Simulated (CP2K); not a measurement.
Crystal: Ta2O5.

```
CELL_PARAMETERS angstrom
3.84141 0.00000 0.00000
0.00000 3.86272 0.00000
-1.81894 0.00000 6.52896
ATOMIC_POSITIONS crystal
Ta 0.35047 0.00000 0.20869
Ta 0.64953 0.00000 0.79131
O 0.50000 0.00000 0.50000
O 0.81024 0.00000 0.12938
O 0.18976 0.00000 0.87062
O 0.33788 0.50000 0.20167
O 0.66212 0.50000 0.79833
```

The cell comes from a database or a generator and needn't be the stable form of this composition.

Base run:

```yaml
Program: CP2K 2026.2
Functional: PBE
Potentials_or_basis: POTENTIAL_UZH Ta GTH-SCAN-q13, O GTH-SCAN-q6; DZVP-MOLOPT-SR-GTH basis
Density_cutoff: 8163 eV
k_mesh: 6 × 5 × 3
Occupations: fermi-dirac, width 0.05 eV
Spin: no spin polarisation
```

Its results: band gap on the k mesh 2.16 eV, indirect (least direct gap 2.79 eV); pressure -2.2 GPa; largest force 0.207 eV/Å.

Question: The run is repeated on the same cell with these changes: potentials or basis from POTENTIAL_UZH Ta GTH-SCAN-q13, O GTH-SCAN-q6; DZVP-MOLOPT-SR-GTH basis to GTH_POTENTIALS Ta GTH-PBE-q13, O GTH-PBE-q6; DZVP-MOLOPT-SR-GTH basis; potentials from Ta GTH-SCAN-q13 of POTENTIAL_UZH, O GTH-SCAN-q6 of POTENTIAL_UZH to Ta GTH-PBE-q13 of GTH_POTENTIALS, O GTH-PBE-q6 of GTH_POTENTIALS. What comes out?

Answer: Band gap on the k mesh 2.25 eV, indirect (least direct gap 2.88 eV); pressure -0.3 GPa; largest force 0.078 eV/Å.

Caveats: spin-orbit coupling is left out, which moves the levels of the heavy elements; an odd mesh through Γ misses points on the zone boundary, where band edges often lie; the basis of atomic orbitals isn't converged, which shifts pressures, moduli and gaps; the potentials were made for another functional, which shifts forces and pressure (some runs).

Two timed runs behind this (PBE single point; inputs of 7 atoms) took 72 s of wall time each, on one thread of Arm Neoverse V1. Launch command: `OMP_NUM_THREADS=1 cp2k.psmp -i ta2o5_scf.inp -o ta2o5_scf.out`. The hosts were shared with other jobs.
